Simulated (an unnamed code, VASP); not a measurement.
# CuO (Tenorite): VASP beside the unnamed code

```
CELL_PARAMETERS angstrom
2.34185 -1.71130 0.00000
2.34185 1.71130 0.00000
-0.85003 0.00000 5.05787
ATOMIC_POSITIONS crystal
Cu 0.50000 0.00000 0.50000
Cu 0.00000 0.50000 0.00000
O 0.41840 0.58160 0.75000
O 0.58160 0.41840 0.25000
```

Alike in both runs: task single point; functional PBE; k mesh 10 × 10 × 5; occupations gaussian, width 0.011 eV; no spin polarisation.

|  | VASP | unnamed code |
| --- | --- | --- |
| version | VASP 6.6.1 | unnamed code |
| potentials or method | VASP PAW PBE potentials, release 64 (Cu, O) | unnamed-code PAW |
| plane-wave cutoff (eV) | 520 | 420 |
| valence electrons in the cell | 34 | 50 |

|  | VASP | unnamed code | unnamed code less VASP |
| --- | --- | --- | --- |
| gap on the k mesh at the Fermi level (eV) | none | none | - |
| pressure (GPa) | 6.4 | 5.7 | -0.75 |
| largest component of the traceless stress (GPa) | 1.37 | 1.30 | -0.064 |
| rms of the force components (eV/Å) | 0.090 | 0.107 | +0.0178 |

Atom by atom the forces differ by 0.018 eV/Å (rms over components). A gap of «none» marks a metal or a gap that the smearing closes. The two sets of potentials don't hold the same shells in valence.

Caveats: the run has no spin polarisation; semilocal functionals often make such compounds metallic where correlation or magnetic order opens a gap, which also shifts bond lengths; the pressure holds a Pulay correction of +0.7 GPa for the finite cutoff (unnamed code). With open d or f shells a metallic result of PBE can be an artefact of self-interaction; +U or a hybrid may open a gap.

Cost of the runs:

- unnamed code: 15 s of wall time on 2 threads of an Intel Xeon at 2.5 GHz (Skylake/Cascade Lake), started by `dft run input.yaml --threads 2 --pin off --max-ram 5632MiB --backend cpu --events-out ev --progress --plain --runs-dir out`.

Each run was timed once on a host shared with other jobs, which can slow it. A time includes anything else that the run computed. The unnamed code was a development build. These times show the scale of the cost.
